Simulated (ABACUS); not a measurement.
LiPb:

```
Pb Li
1.0
     2.49350    1.43962    2.06267
    -2.49350    1.43962    2.06267
     0.00000   -2.87925    2.06267
Pb Li
1 1
Cartesian
  0.0000 0.0000 0.0000
  0.0000 0.0000 3.0940
```

- Program: ABACUS 3.10.1
- Task: single point
- Functional: PBE
- Potentials or basis: PseudoDojo NC SR 0.4.1 PBE standard
- Cutoff: 1007 eV
- Density cutoff: 4027 eV
- Basis: plane waves
- k mesh: 8 × 8 × 8
- Occupations: fermi-dirac, width 0.05 eV
- Spin: no spin polarisation

On this cell: pressure 0.9 GPa; largest force under 0.003 eV/Å; band gap on the k mesh none (metal or under the smearing width).

The same run follows on a disturbed copy (atoms moved at random, drawn with an rms of 0.05 Å):

```
Pb Li
1.0
     2.49350    1.43962    2.06267
    -2.49350    1.43962    2.06267
     0.00000   -2.87925    2.06267
Pb Li
1 1
Direct
  0.99630 0.99446 0.99675
  0.49442 0.50779 0.50616
```

Task: What changes?

Result: The energy (extrapolated to zero smearing) moves by +1.3 meV/atom; pressure 1.0 GPa; largest force 0.087 eV/Å; band gap on the k mesh none (metal or under the smearing width).

Forces in eV/Å, atoms in the order of the input:
```
Pb  -0.060 -0.017  0.061
Li   0.060  0.017 -0.061
```

Stress tensor (GPa, compression positive):
```
 1.05  0.03  0.00
 0.03  1.03 -0.01
 0.00 -0.01  0.80
```

Timing: of two timed runs behind this (PBE single point; inputs of 2 atoms), the shorter needed 7.4 s of wall time and the longer 36 s, on 4 MPI ranks of Intel Xeon Platinum 8488C (Sapphire Rapids). Launch command: `OMP_NUM_THREADS=1 mpirun -np 4 abacus > log`. The hosts were shared with other jobs, which can slow a run.
